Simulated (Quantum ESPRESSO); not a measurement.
TaC:

```xyz
2
Lattice="0.0000 2.2230 2.2230 2.2230 0.0000 2.2230 2.2230 2.2230 0.0000" Properties=species:S:1:pos:R:3 pbc="T T T"
Ta    0.0000    0.0000    0.0000
C     2.2230    2.2230    2.2230
```

Base run:

```yaml
Program: Quantum ESPRESSO 7.5
Functional: LDA
Potentials_or_basis: SSSP 1.3 efficiency PBE
Cutoff: 748 eV
Density_cutoff: 5987 eV
k_mesh: 10 × 10 × 10
Occupations: fermi-dirac, width 0.05 eV
Spin: no spin polarisation
Hubbard_terms: Ta d U = 2 eV
```

Its results: band gap on the k mesh none (metal or under the smearing width); pressure -4.7 GPa.

**Question.** The run is repeated on the same cell with these changes: hubbard terms from Ta d U = 2 eV to Ta d U = 8 eV. What comes out?

**Answer.** Band gap on the k mesh none (metal or under the smearing width); pressure 1.2 GPa.

Caveats: the potentials were made for another functional, which shifts forces and pressure; U without spin polarisation on a metal has little footing; the U is typed as a test and isn't derived for this compound.

Run times: of two timed runs behind this (LDA+U single point; inputs of 2 atoms), the shorter needed 24 s of wall time and the longer 25 s, on one thread of Arm Neoverse V1. Launch command of the longer: `OMP_NUM_THREADS=1 pw.x -in pw.in > pw.out`. The hosts were shared with other jobs, which can slow a run.
